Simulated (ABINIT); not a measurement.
# ZrS2 (P-3m1) in ABINIT: notebook

Aim: see how the results for ZrS2 move with the level of theory and the settings. Levels: PBE, PBE0. Tasks: single point.

All numbers are computed with ABINIT 10.8.3 (patched build); they aren't measurements. Logs are shortened: lines on timing, memory, paths and dates and some standing lists are left out, and cuts for length are marked. The log counts tension as positive stress, the text compression.

**Experimental background.**

From “Stress-Tuned Optical Transitions in Layered 1T-MX2 (M= Hf, Zr, Sn; X= S, Se) Crystals”, 2022, arxiv:2210.12074, for a bulk crystal of ZrS2: band gap 1.68 eV (indirect).

The results are compared with them further down.

**1. The structure**

Symmetry: P-3m1, No. 164, trigonal system. The conventional cell has a = 3.691 Å, b = 3.691 Å, c = 6.041 Å, α = 90.00°, β = 90.00°, γ = 120.00°. Zr (site symmetry -3m) is surrounded by 6 S at 2.57 Å. S (site symmetry 3m) is surrounded by 3 Zr at 2.57 Å.

The cell is a database's computed one.

**2. Single point, PBE**

Input file run.abi:

```
# Pseudopotentials
pp_dirpath "./"
pseudos "40_Zr_12_2.0_2.5_pbe_n_v1.0.psp8, 16_S_6_1.8_1.9_pbe_n_v1.0.psp8"

# Structure
acell 3.6913825498 3.6913825498 6.04107701 Angstrom
rprim
     1.0000000000     0.0000000000     0.0000000000
    -0.5000000000     0.8660254038     0.0000000000
     0.0000000000     0.0000000000     1.0000000000
ntypat 2
znucl 40 16
natom 3
typat 1 2 2
xred
     0.0000000000     0.0000000000     0.0000000000
     0.3333333333     0.6666666667     0.2379099700
     0.6666666667     0.3333333333     0.7620900300

# Plane-wave basis
ecut 18.0

# k points
kptopt 1
ngkpt 6 6 4
nshiftk 1
shiftk 0.0 0.0 0.0

# Exchange and correlation
ixc 11

# Bands and occupations
nband 14
occopt 1

# SCF cycle
nstep 100
tolvrs 1.0e-10
diemac 6.0

# Output
iomode 3
prtwf 0
prtden 0
prteig 0
prtebands 0
```

Potentials or basis: SPMS NC PBE v1.0.

Started as:

```console
mpirun --bind-to none -np 8 abinit run.abi > log 2>&1
```

run.abo:

```text
.Version 10.8.3 of ABINIT
 Symmetries : space group P-3 m 1 (#164); Bravais hP (primitive hexag.)
================================================================================
 Values of the parameters that define the memory need of the present run
     intxc =       0    ionmov =       0      iscf =       7    lmnmax =       6
     lnmax =       6     mgfft =      45  mpssoang =       3    mqgrid =    3001
     natom =       3  nloc_mem =       1    nspden =       1   nspinor =       1
    nsppol =       1      nsym =      12    n1xccc =    2501    ntypat =       2
    occopt =       1   xclevel =       2
       mpw =        1764          nfft =       40500          nkpt =          24
================================================================================
================================================================================

--------------------------------------------------------------------------------
------------- Echo of variables that govern the present computation ------------
--------------------------------------------------------------------------------
 -outvars: echo values of preprocessed input variables --------
            acell      6.9757020451E+00  6.9757020451E+00  1.1415981054E+01 Bohr
              amu      9.12240000E+01  3.20660000E+01
           diemac      6.00000000E+00
             ecut      1.80000000E+01 Hartree
              ixc          11
         kptrlatt        6    0    0      0    6    0      0    0    4
          kptrlen      4.18542123E+01
            natom           3
            nband          14
            ngfft          30      30      45
             nkpt          24
            nstep         100
             nsym          12
           ntypat           2
           prtden           0
        prtebands           0
           prteig           0
            prtwf           0
            rprim      1.0000000000E+00  0.0000000000E+00  0.0000000000E+00
                      -5.0000000000E-01  8.6602540380E-01  0.0000000000E+00
                       0.0000000000E+00  0.0000000000E+00  1.0000000000E+00
          spgroup         164
           tolvrs      1.00000000E-10
            typat      1  2  2
           xangst      0.0000000000E+00  0.0000000000E+00  0.0000000000E+00
                       2.8185639222E-17  2.1312207088E+00  1.4372324502E+00
                       1.8456912749E+00  1.0656103544E+00  4.6038445598E+00
            xcart      0.0000000000E+00  0.0000000000E+00  0.0000000000E+00
                       5.3263138814E-17  4.0274234536E+00  2.7159757102E+00
                       3.4878510225E+00  2.0137117268E+00  8.7000053442E+00
             xred      0.0000000000E+00  0.0000000000E+00  0.0000000000E+00
                       3.3333333333E-01  6.6666666667E-01  2.3790997000E-01
                       6.6666666667E-01  3.3333333333E-01  7.6209003000E-01
            znucl       40.00000   16.00000

================================================================================

 chkinp: Checking input parameters for consistency.

================================================================================
== DATASET  1 ==================================================================

--- !DatasetInfo
iteration_state: {dtset: 1, }
dimensions: {natom: 3, nkpt: 24, mband: 14, nsppol: 1, nspinor: 1, nspden: 1, mpw: 1764, }
cutoff_energies: {ecut:  18.0, pawecutdg:  -1.0, }
electrons: {nelect:   2.40000000E+01, charge:   0.00000000E+00, occopt:   1.00000000E+00, tsmear:   1.00000000E-02, }
meta: {optdriver: 0, ionmov: 0, optcell: 0, iscf: 7, paral_kgb: 0, }
...

 Exchange-correlation functional for the present dataset will be:
  GGA: Perdew-Burke-Ernzerhof functional - ixc=11
  J.P.Perdew, K.Burke, M.Ernzerhof, PRL 77, 3865 (1996)

 Real(R)+Recip(G) space primitive vectors, cartesian coordinates (Bohr,Bohr^-1):
 R(1)=  6.9757020  0.0000000  0.0000000  G(1)=  0.1433547  0.0827659  0.0000000
 R(2)= -3.4878510  6.0411352  0.0000000  G(2)=  0.0000000  0.1655318  0.0000000
 R(3)=  0.0000000  0.0000000 11.4159811  G(3)=  0.0000000  0.0000000  0.0875965
 Unit cell volume ucvol=  4.8108267E+02 bohr^3
 Angles (23,13,12)=  9.00000000E+01  9.00000000E+01  1.20000000E+02 degrees

 getcut: wavevector=  0.0000  0.0000  0.0000  ngfft=  30  30  45
         ecut(hartree)=     18.000   => boxcut(ratio)=   2.01808

--- Pseudopotential description ------------------------------------------------
- pspini: atom type   1  psp file is ./40_Zr_12_2.0_2.5_pbe_n_v1.0.psp8
    8   11    2    4       600   0.00000      pspcod,pspxc,lmax,lloc,mmax,r2well
    5.99000000000000    5.00000000000000    0.00000000000000   rchrg,fchrg,qchrg
     nproj     2     2     2
     extension_switch     1

- pspini: atom type   2  psp file is ./16_S_6_1.8_1.9_pbe_n_v1.0.psp8
    8   11    2    4       600   0.00000      pspcod,pspxc,lmax,lloc,mmax,r2well
    5.99000000000000    6.00000000000000    0.00000000000000   rchrg,fchrg,qchrg
     nproj     2     2     2
     extension_switch     1

   1.13514498E+03                                ecore*ucvol(ha*bohr**3)
--------------------------------------------------------------------------------

================================================================================

--- !BeginCycle
iteration_state: {dtset: 1, }
solver: {iscf: 7, nstep: 100, nline: 4, wfoptalg: 0, }
tolerances: {tolvrs: 1.00E-10, }
...

     iter   Etot(hartree)      deltaE(h)  residm     vres2
 ETOT  1  -73.088752393413    -7.309E+01 3.987E-02 1.208E+02
 ETOT  2  -73.060354779712     2.840E-02 2.215E-02 3.981E+02
 ETOT  3  -73.166241523723    -1.059E-01 1.722E-03 8.374E+00
 ETOT  4  -73.167800933936    -1.559E-03 3.860E-03 1.130E-01
 ETOT  5  -73.167836692745    -3.576E-05 1.280E-03 1.398E-03
 ETOT  6  -73.167837416424    -7.237E-07 1.899E-03 1.155E-03
 ETOT  7  -73.167837601836    -1.854E-07 3.128E-04 6.430E-06
 ETOT  8  -73.167837607685    -5.849E-09 4.002E-04 4.862E-07
 ETOT  9  -73.167837608095    -4.106E-10 1.410E-04 9.709E-08
 ETOT 10  -73.167837608147    -5.190E-11 1.850E-04 1.562E-09
 ETOT 11  -73.167837608149    -1.677E-12 1.304E-04 2.462E-10
 ETOT 12  -73.167837608153    -3.993E-12 1.631E-04 9.937E-12

 At SCF step   12       vres2   =  9.94E-12 < tolvrs=  1.00E-10 =>converged.

 Cartesian components of stress tensor (hartree/bohr^3)
  sigma(1 1)= -8.51135991E-06  sigma(3 2)=  0.00000000E+00
  sigma(2 2)= -8.51136009E-06  sigma(3 1)=  0.00000000E+00
  sigma(3 3)= -4.01033966E-05  sigma(2 1)=  0.00000000E+00

--- !ResultsGS
iteration_state: {dtset: 1, }
comment   : Summary of ground state results
lattice_vectors:
- [  6.9757020,   0.0000000,   0.0000000, ]
- [ -3.4878510,   6.0411352,   0.0000000, ]
- [  0.0000000,   0.0000000,  11.4159811, ]
lattice_lengths: [   6.97570,    6.97570,   11.41598, ]
lattice_angles: [ 90.000,  90.000, 120.000, ] # degrees, (23, 13, 12)
lattice_volume:   4.8108267E+02
convergence: {deltae: -3.993E-12, res2:  9.937E-12, residm:  1.631E-04, diffor: null, }
etotal    :  -7.31678376E+01
entropy   :   0.00000000E+00
fermie    :   1.37141165E-01
cartesian_stress_tensor: # hartree/bohr^3
- [ -8.51135991E-06,   0.00000000E+00,   0.00000000E+00, ]
- [  0.00000000E+00,  -8.51136009E-06,   0.00000000E+00, ]
- [  0.00000000E+00,   0.00000000E+00,  -4.01033966E-05, ]
pressure_GPa:   5.6024E-01
xred      :
- [  0.0000E+00,   0.0000E+00,   0.0000E+00, Zr]
- [  3.3333E-01,   6.6667E-01,   2.3791E-01,  S]
- [  6.6667E-01,   3.3333E-01,   7.6209E-01,  S]
cartesian_forces: # hartree/bohr
- [ -1.02934260E-28,  -1.78287368E-28,  -7.22801448E-20, ]
- [  3.60269909E-28,   2.67431052E-28,   1.50963091E-03, ]
- [ -2.57335649E-28,  -8.91436839E-29,  -1.50963091E-03, ]
force_length_stats: {min:   7.22801448E-20, max:   1.50963091E-03, mean:   1.00642061E-03, }
...

 Integrated electronic density in atomic spheres:
 ------------------------------------------------
 Atom  Sphere_radius  Integrated_density
    1        2.00000          8.29240904
    2        2.00000          3.92796510
    3        2.00000          3.92796510
================================================================================

 ----iterations are completed or convergence reached----

 Mean square residual over all n,k,spin=   11.091E-07; max=  16.314E-05
 reduced coordinates (array xred) for    3 atoms
       0.000000000000      0.000000000000      0.000000000000
       0.333333333333      0.666666666667      0.237909970000
       0.666666666667      0.333333333333      0.762090030000
 rms dE/dt=  8.1241E-03; max dE/dt=  1.7234E-02; dE/dt below (all hartree)
    1       0.000000000000      0.000000000000      0.000000000000
    2      -0.000000000000     -0.000000000000     -0.017233917861
    3       0.000000000000     -0.000000000000      0.017233917861

 cartesian coordinates (angstrom) at end:
    1      0.00000000000000     0.00000000000000     0.00000000000000
    2      0.00000000000000     2.13122070884721     1.43723245021679
    3      1.84569127490000     1.06561035442361     4.60384455978321

 cartesian forces (hartree/bohr) at end:
    1     -0.00000000000000    -0.00000000000000    -0.00000000000000
    2      0.00000000000000     0.00000000000000     0.00150963090940
    3     -0.00000000000000    -0.00000000000000    -0.00150963090940
 frms,max,avg= 7.1164684E-04 1.5096309E-03   0.000E+00  0.000E+00  0.000E+00 h/b

 cartesian forces (eV/Angstrom) at end:
    1     -0.00000000000000    -0.00000000000000    -0.00000000000000
    2      0.00000000000000     0.00000000000000     0.07762834254015
    3     -0.00000000000000    -0.00000000000000    -0.07762834254015
 frms,max,avg= 3.6594352E-02 7.7628343E-02   0.000E+00  0.000E+00  0.000E+00 e/A
 length scales=  6.975702045077  6.975702045077 11.415981054418 bohr
              =  3.691382549800  3.691382549800  6.041077010000 angstroms
 Fermi (or HOMO) energy (hartree) =   0.13714   Average Vxc (hartree)=  -0.34744
 Eigenvalues (hartree) for nkpt=  24  k points:
 kpt#   1, nband= 14, wtk=  0.00694, kpt=  0.0000  0.0000  0.0000 (reduced coord)
  -1.66188   -0.85588   -0.85040   -0.85040   -0.32368   -0.27233   -0.01608    0.03645
   0.03645    0.13559    0.13559    0.13714    0.19657    0.19660
 prteigrs : prtvol=0 or 1, do not print more k-points.

--- !EnergyTerms
iteration_state     : {dtset: 1, }
comment             : Components of total free energy in Hartree
kinetic             :  2.14610481150078E+01
hartree             :  1.80563542897168E+01
xc                  : -1.63796313931413E+01
Ewald energy        : -4.66085508302588E+01
psp_core            :  2.35956321552494E+00
local_psp           : -5.48569559317454E+01
non_local_psp       :  2.80033492674303E+00
total_energy        : -7.31678376081529E+01
total_energy_eV     : -1.99099828993866E+03
band_energy         : -8.93383750797036E+00
...

 Cartesian components of stress tensor (hartree/bohr^3)
  sigma(1 1)= -8.51135991E-06  sigma(3 2)=  0.00000000E+00
  sigma(2 2)= -8.51136009E-06  sigma(3 1)=  0.00000000E+00
  sigma(3 3)= -4.01033966E-05  sigma(2 1)=  0.00000000E+00

-Cartesian components of stress tensor (GPa)         [Pressure=  5.6024E-01 GPa]
- sigma(1 1)= -2.50412854E-01  sigma(3 2)=  0.00000000E+00
- sigma(2 2)= -2.50412859E-01  sigma(3 1)=  0.00000000E+00
- sigma(3 3)= -1.17988266E+00  sigma(2 1)=  0.00000000E+00

== END DATASET(S) ==============================================================
================================================================================

 -outvars: echo values of variables after computation  --------
            acell      6.9757020451E+00  6.9757020451E+00  1.1415981054E+01 Bohr
           etotal     -7.3167837608E+01
            fcart     -1.0293425974E-28 -1.7828736771E-28 -7.2280144832E-20
                       3.6026990909E-28  2.6743105156E-28  1.5096309094E-03
                      -2.5733564935E-28 -8.9143683853E-29 -1.5096309094E-03
            rprim      1.0000000000E+00  0.0000000000E+00  0.0000000000E+00
                      -5.0000000000E-01  8.6602540380E-01  0.0000000000E+00
                       0.0000000000E+00  0.0000000000E+00  1.0000000000E+00
           strten     -8.5113599127E-06 -8.5113600887E-06 -4.0103396613E-05
                       0.0000000000E+00  0.0000000000E+00  0.0000000000E+00
           xangst      0.0000000000E+00  0.0000000000E+00  0.0000000000E+00
                       2.8185639222E-17  2.1312207088E+00  1.4372324502E+00
                       1.8456912749E+00  1.0656103544E+00  4.6038445598E+00
             xred      0.0000000000E+00  0.0000000000E+00  0.0000000000E+00
                       3.3333333333E-01  6.6666666667E-01  2.3790997000E-01
                       6.6666666667E-01  3.3333333333E-01  7.6209003000E-01
 Calculation completed.
```

Run time: 3.1 s. Hardware: 8 MPI ranks of Arm Neoverse V2, shared host; peak memory 0.48 GiB.

What came out:

| Item | Value |
| --- | --- |
| Free energy | -1990.9983 eV |
| Pressure | 0.6 GPa |
| Largest force | 0.078 eV/Å |
| Band gap on the k mesh | 1.06 eV, indirect (least direct gap 1.62 eV) |
| Valence electrons inside the program's atomic spheres | Zr 8.29; S 3.93 |

Forces on the atoms (eV/Å):
```
Zr   0.000  0.000  0.000
S    0.000  0.000  0.078
S    0.000  0.000 -0.078
```

Levels at points of the mesh, in eV from the valence-band top:
```csv
k point,band 10,band 11,band 12,band 13,band 14
"(0.00, 0.00, 0.00)",-0.04,-0.04,0.00,1.62,1.62
"(0.50, 0.00, 0.00)",-2.32,-1.61,-1.13,1.22,3.53
"(0.00, 0.00, 0.50)",-1.52,-0.14,-0.14,1.59,1.59
"(0.50, 0.00, 0.50)",-2.17,-0.93,-0.75,1.06,3.26
```

Caveat: this functional lacks dispersion, which binds the layers, so the pressure and a relaxed spacing across them are unreliable.

[end of part 1 of 2]
